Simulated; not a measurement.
Crystal: Ge2Mo.

```xyz
3
Lattice="-1.6601 1.6601 4.0932 1.6601 -1.6601 4.0932 1.6601 1.6601 -4.0932" Properties=species:S:1:pos:R:3 pbc="T T T"
Mo    0.0000    0.0000    0.0000
Ge    0.0000    0.0000    2.7697
Ge    0.0000    0.0000    5.4167
```

The cell comes from a database or a generator and needn't be the stable form of this composition.

Base run:

| Item | Value |
| --- | --- |
| Program | unnamed code |
| Functional | PBEsol |
| Potentials or basis | built-in PAW |
| Cutoff | 420 eV |
| Density cutoff | 1680 eV |
| k mesh | 11 × 11 × 11 |
| Occupations | fermi-dirac, width 0.05 eV |
| Spin | no spin polarisation |

Its results: band gap on the k mesh none (metal or under the smearing width); pressure -2.3 GPa; largest force 0.062 eV/Å.

**Question.** The run is repeated on the same cell with these changes: hubbard terms from none to Mo d U = 8 eV; hubbard projectors from none to ortho-atomic (the default). What comes out?

**Answer.** Band gap on the k mesh none (metal or under the smearing width); pressure 0.2 GPa; largest force 0.548 eV/Å.

Caveats: the PAW data sets come from PBE, with cores solved anew for the run's functional, which leaves a small shift of forces and pressure; U without spin polarisation on a metal has little footing (some runs); the U is typed as a test and isn't derived for this compound (some runs).

Not every run made on this cell is shown here.

Run times: of two timed runs behind this (inputs of 3 atoms), the shorter took 24 s of wall time and the longer 34 s, on 2 threads of Intel Xeon at 2.5 GHz (Skylake/Cascade Lake). Launch command: `dft run input.yaml --threads 2 --pin off --max-ram 5632MiB --backend cpu --events-out ev --progress --plain --runs-dir out`. The hosts were shared, and the program was a development build.
